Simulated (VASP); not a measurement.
Write the native input for VASP 6.6.1 that does the following.

| Property | Result |
| --- | --- |
| Task | relaxation of cell and atoms |
| Functional | revPBE |
| Dispersion | D4 |
| Potentials or basis | VASP PAW PBE potentials, release 64 (Pb_d, Au) |
| Cutoff | 600 eV |
| k mesh | 6 × 6 × 6 |
| Occupations | fermi-dirac, width 0.05 eV |
| Spin | no spin polarisation |
| Further INCAR settings | ALGO = Normal; EDIFF = 1e-07; IBRION = 2; EDIFFG = -0.01; NSW = 60; ISIF = 3 |

The structure of PbAu2 lies in POSCAR:

```
PbAu2
1.0
    0.0000000000      3.9635000000      3.9635000000
    3.9635000000      0.0000000000      3.9635000000
    3.9635000000      3.9635000000      0.0000000000
Pb Au
2 4
Direct
    0.7500000000      0.7500000000      0.7500000000
    0.5000000000      0.5000000000      0.5000000000
    0.1250000000      0.6250000000      0.1250000000
    0.1250000000      0.1250000000      0.6250000000
    0.6250000000      0.1250000000      0.1250000000
    0.1250000000      0.1250000000      0.1250000000
```

The input as run:

INCAR

```
SYSTEM = PbAu2
PREC = Accurate ; ENCUT = 600
EDIFF = 1E-7 ; ISMEAR = -1
SIGMA = 0.05 ; LREAL = .False.
LASPH = .True. ; NELM = 100
ALGO = Normal ; ISIF = 3
LWAVE = .False. ; LCHARG = .False.
GGA = RE ; IVDW = 13
IBRION = 2 ; NSW = 60
EDIFFG = -0.01
```

KPOINTS

```
regular mesh
0
Gamma
  6 6 6
  0 0 0
```

Potentials or basis: VASP PAW PBE potentials, release 64 (Pb_d, Au).

Launch:

```sh
$ cat potpaw_PBE.64/Pb_d/POTCAR potpaw_PBE.64/Au/POTCAR > POTCAR
$ mpirun -np 1 vasp_std > vasp.out
```

Results of the run:

```yaml
Relaxed_volume: 21.34 Å³/atom
Relaxed_cell: a = 5.657 Å, b = 5.657 Å, c = 5.657 Å, α = 60.00°, β = 60.00°, γ = 60.00°
Space_group_after_relaxing_to_0.05_Å: Fd-3m (No. 227)
Energy_gained_by_relaxing: 5.0 meV/atom
Ionic_steps: 3
Pressure_after_relaxing: 0.0 GPa
Band_gap_on_the_k_mesh: none (metal or under the smearing width)
Dispersion_energy_per_atom: -0.868 eV
```

Caveat: the PAW data sets were made with another functional, which shifts forces and pressure a little; pairwise dispersion overbinds metals, which lowers pressure and volume.

Wall time 3.1 min on 1 thread of Intel(R) Xeon(R) 6975P-C (Granite Rapids) (shared host), peak memory 0.37 GiB.
